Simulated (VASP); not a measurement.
# NiPt (P4/mmm) in VASP: settings compared, part 2 of 2

VASP 6.6.1.

## (3) Equation of state, PBE+dDsC+U, collinear spin, antiferromagnetic start

run.py reads:

```python
from ase.calculators.vasp import Vasp
from ase.eos import EquationOfState
from ase.io import Trajectory
from ase.io import read
from ase.units import GPa

atoms = read('NiPt.xyz')
atoms.set_initial_magnetic_moments([0.0, 0.0, 1.0, -1.0])
calc = Vasp(
    directory='calc',
    xc='pbe',
    pp='PBE',
    setups='recommended',
    prec='Accurate',
    encut=520,
    ediff=1e-07,
    ismear=-1,
    sigma=0.1,
    lreal=False,
    lasph=True,
    nelm=120,
    algo='Normal',
    isif=2,
    lwave=False,
    lcharg=False,
    ispin=2,
    lorbit=11,
    lmaxmix=4,
    ldautype=2,
    ldauprint=1,
    ivdw=4,
    ldau_luj={'Ni': {'L': 2, 'U': 5, 'J': 0}, 'Pt': {'L': 2, 'U': 8, 'J': 0}},
    kpts=[8, 8, 8],
    gamma=True,
)
atoms.calc = calc
cell = atoms.cell.copy()
volumes, energies = [], []
traj = Trajectory('eos.traj', 'w')
for x in [0.94, 0.96, 0.98, 1.0, 1.02, 1.04, 1.06]:
    atoms.set_cell(cell * x ** (1 / 3), scale_atoms=True)
    volumes.append(atoms.get_volume())
    energies.append(atoms.get_potential_energy())
    traj.write(atoms)
    print(f'{x:5.2f} {volumes[-1]:12.5f} {energies[-1]:14.6f}')

v0, e0, B = EquationOfState(volumes, energies, eos='murnaghan').fit()
print(f'V0 = {v0:.4f} A^3, E0 = {e0:.6f} eV, B = {B / GPa:.2f} GPa')
```

NiPt.xyz reads:

```xyz
4
Lattice="0.0000000000 2.7099397941 3.5783200000 2.7099397941 0.0000000000 3.5783200000 2.7099397941 2.7099397941 0.0000000000" Properties=species:S:1:pos:R:3 pbc="T T T"
Pt     0.0000000000      0.0000000000      0.0000000000
Pt     2.7099397941      2.7099397941      3.5783200000
Ni     1.3549698970      1.3549698970      1.7891600000
Ni     4.0649096911      4.0649096911      5.3674800000
```

Potentials or basis: VASP PAW PBE potentials, release 64 (Pt, Ni).

Started as:

```console
$ python run.py
```

The program printed:

```text
0.94     49.40334     -10.124477
 0.96     50.45447     -10.142700
 0.98     51.50561     -10.135864
 1.00     52.55674     -10.106957
 1.02     53.60788     -10.058460
 1.04     54.65901      -9.992607
 1.06     55.71015      -9.911379
V0 = 50.6747 A^3, E0 = -10.143240 eV, B = 179.00 GPa
```

OUTCAR:

```text
ENCUT = 520.000000
   EDIFF = 1.00e-07
   GGA = PE
   PREC = Accurate
   ISIF = 2
   ISMEAR = -1
   ISPIN = 2
   LORBIT = 11
   NELM = 120
   IVDW = 4
   LASPH = .TRUE.
   LREAL = .FALSE.
  IVDW =   4

 ion  position               nearest neighbor table
   1  0.000  0.000  0.000-   4 2.67   3 2.67   4 2.67   4 2.67   3 2.67   3 2.67   3 2.67   4 2.67
                             2 2.76   2 2.76   2 2.76   2 2.76
[... 1735 lines left out ...]
      2.76309      2.76309      3.64850        -0.000000      0.000000     -0.000000
      1.38154      1.38154      1.82425         0.000000     -0.000000     -0.000000
      4.14463      4.14463      5.47275         0.000000      0.000000      0.000000
 -----------------------------------------------------------------------------------
    total drift:                                0.000000      0.000000      0.000000

  FREE ENERGIE OF THE ION-ELECTRON SYSTEM (eV)
  ---------------------------------------------------
  free  energy   TOTEN  =        -9.9370426708 eV

  energy  without entropy=       -9.8857160193  energy(sigma->0) =       -9.91137935

 total charge

# of ion       s       p       d       tot
------------------------------------------
    1        0.609   0.432   9.029  10.071
    2        0.609   0.432   9.029  10.071
    3        0.420   0.351   8.216   8.987
    4        0.420   0.351   8.216   8.987
--------------------------------------------------
tot          2.058   1.566  34.490  38.115

 magnetization (x)

# of ion       s       p       d       tot
------------------------------------------
    1        0.000   0.000   0.000   0.000
    2        0.000   0.000   0.000   0.000
    3        0.024   0.003   1.426   1.454
    4       -0.024  -0.003  -1.426  -1.454
--------------------------------------------------
tot          0.000   0.000   0.000   0.000
```

INCAR:

```text
ENCUT = 520.000000
SIGMA = 0.100000
EDIFF = 1.00e-07
ALGO = Normal
GGA = PE
PREC = Accurate
ISIF = 2
ISMEAR = -1
ISPIN = 2
LDAUPRINT = 1
LDAUTYPE = 2
LMAXMIX = 4
LORBIT = 11
NELM = 120
IVDW = 4
LASPH = .TRUE.
LCHARG = .FALSE.
LWAVE = .FALSE.
LREAL = .FALSE.
LDAU = .TRUE.
LDAUL = 2 2
LDAUU = 8.000 5.000
LDAUJ = 0.000 0.000
MAGMOM = 2*0.0000 1*1.0000 1*-1.0000
```

Hardware: 1 thread of AMD EPYC 9R45 (Zen 5), shared host.

What came out:

- Equilibrium volume: 12.67 Å³/atom
- Bulk modulus at fixed shape and positions: 179 GPa
- Pressure derivative of the bulk modulus: 4.9
- Hirshfeld charges: Pt -0.26; Ni +0.26 e

Energy against volume, from the lowest point:
| volume (Å³/atom) | energy (meV/atom) |
| --- | --- |
| 12.351 | 4.56 |
| 12.614 | 0.00 |
| 12.876 | 1.71 |
| 13.139 | 8.94 |
| 13.402 | 21.06 |
| 13.665 | 37.52 |
| 13.928 | 57.83 |

Caveat: the cell was scaled at fixed shape and fractional positions, which overstates the stiffness of a crystal with free parameters, most of all of layers and chains; the U is typed as a test and isn't derived for this compound. The run has no spin-orbit coupling, so splittings on Pt are missing.

## (4) Electron localisation function, PBEsol+U, collinear spin, random start (cell strained at random at fixed volume)

INCAR reads:

```
ALGO     = Normal         # electronic algorithm
EDIFF    = 1E-7           # SCF threshold, eV
ENCUT    = 520            # plane-wave cutoff, eV
GGA      = PS             # functional
ISIF     = 2              # what is computed and relaxed
ISMEAR   = 1              # smearing method
ISPIN    = 2              # spin polarisation
LASPH    = T              # aspherical terms in the spheres
LCHARG   = T              # write CHGCAR
LDAU     = T              # DFT+U
LDAUJ    = 0 0          
LDAUL    = 2 2            # shell
LDAUPRINT= 1            
LDAUTYPE = 2            
LDAUU    = 7 3            # U, eV
LELF     = T              # ELF
LMAXMIX  = 4              # l up to which the mixer works
LORBIT   = 11             # projections on sites
LREAL    = F              # projectors in reciprocal space
LWAVE    = F              # write WAVECAR
MAGMOM   = 0 1.09         # initial moments
NELM     = 120            # most SCF steps
PREC     = Accurate       # precision mode
SIGMA    = 0.2            # smearing width, eV
```

KPOINTS reads:

```
k-points
0
Gamma
  10 10 8
```

POSCAR reads:

```
NiPt
1.0
    2.6895640000     -0.0029600000      0.0111510000
   -0.0029600000      2.7815830000     -0.0389920000
    0.0147240000     -0.0514870000      3.5133530000
Pt Ni
1 1
Direct
    0.0000000000      0.0000000000      0.0000000000
    0.5000000000      0.5000000000      0.5000000000
```

Potentials or basis: VASP PAW PBE potentials, release 54 (Pt, Ni).

Started as:

```console
$ cat potpaw_PBE.54/Pt/POTCAR potpaw_PBE.54/Ni/POTCAR > POTCAR
$ mpirun -np 1 vasp_std > vasp.out
```

It converged, with:

```
Free energy                                           : -6.9987 eV
Pressure                                              : -15.5 GPa
Band gap on the k mesh                                : none (metal or under the smearing width)
Net moment                                            : 1.39 μB per cell
Site moments                                          : Pt +0.38; Ni +1.08 μB
Valence electrons inside the program's atomic spheres : Pt 9.96; Ni 9.16
```

Stress tensor (GPa, compression positive):
```
-14.12   0.06  -0.79
  0.06 -18.82   2.80
 -0.79   2.80 -13.62
```

Levels at points of the mesh, in eV from the Fermi level:
Spin up:
```
           k point  band 8  band 9  band 10  band 11  band 12  band 13  band 14  band 15
(0.00, 0.00, 0.00)   -2.20   -1.47    -1.44    -1.23     4.35    11.29    11.58    12.91
(0.50, 0.00, 0.00)   -3.18   -2.82    -2.58     0.11     2.03    11.92    12.29    13.74
(0.00, 0.50, 0.00)   -3.02   -2.65    -2.42    -0.26     1.35    11.41    12.19    13.29
(0.50, 0.50, 0.00)   -1.38   -1.17    -0.54     2.32     2.41     7.94     9.23    12.18
(0.00, 0.00, 0.50)   -3.13   -2.58    -2.39    -2.13    -1.98    15.54    16.61    16.80
(0.50, 0.00, 0.50)   -1.62   -1.33    -0.97     0.59     0.92     5.52     6.99    17.34
(0.00, 0.50, 0.50)   -1.73   -1.60    -0.95     0.24     0.69     4.80     6.70    17.98
(0.50, 0.50, 0.50)   -2.42   -1.53    -0.55     7.40     7.86     7.96     8.86     8.89
```
Spin down:
```
           k point  band 5  band 6  band 7  band 8  band 9  band 10  band 11  band 12  band 13  band 14
(0.00, 0.00, 0.00)   -2.75   -2.12   -1.89   -1.56   -0.41     0.90     1.10     4.41    11.50    11.65
(0.50, 0.00, 0.00)   -3.40   -2.76   -1.96   -1.60   -1.21     0.10     0.74     3.01    12.06    13.12
(0.00, 0.50, 0.00)   -3.28   -2.78   -1.78   -1.44   -0.96    -0.04     0.33     2.20    11.72    12.95
(0.50, 0.50, 0.00)   -1.17   -0.53   -0.44    1.08    1.23     1.29     2.31     2.41     8.28     9.64
(0.00, 0.00, 0.50)   -2.70   -2.40   -2.36   -1.81   -1.65    -0.94    -0.21    -0.11    15.71    17.05
(0.50, 0.00, 0.50)   -2.93   -2.30   -0.66    0.01    0.55     0.68     0.87     0.93     6.67     7.54
(0.00, 0.50, 0.50)   -3.04   -2.33   -0.93    0.04    0.21     0.36     0.69     0.73     6.03     7.28
(0.50, 0.50, 0.50)   -2.12   -1.80   -1.47   -1.17   -0.55     1.28     7.77     8.52     8.64     9.16
```

Eigenvalues of the final occupation matrices:
| site | spin | trace | eigenvalues |
| --- | --- | --- | --- |
| site 1 d | 1 | 4.67 | 0.92 0.93 0.93 0.94 0.95 |
| site 1 d | 2 | 4.23 | 0.72 0.84 0.84 0.91 0.92 |
| site 2 d | 1 | 4.73 | 0.94 0.94 0.95 0.95 0.96 |
| site 2 d | 2 | 3.63 | 0.42 0.48 0.88 0.90 0.95 |

Caveat: the PAW data sets were made with another functional, which shifts forces and pressure a little; the U is typed as a test and isn't derived for this compound. Spin-orbit coupling is left out, which matters for the levels of Pt.
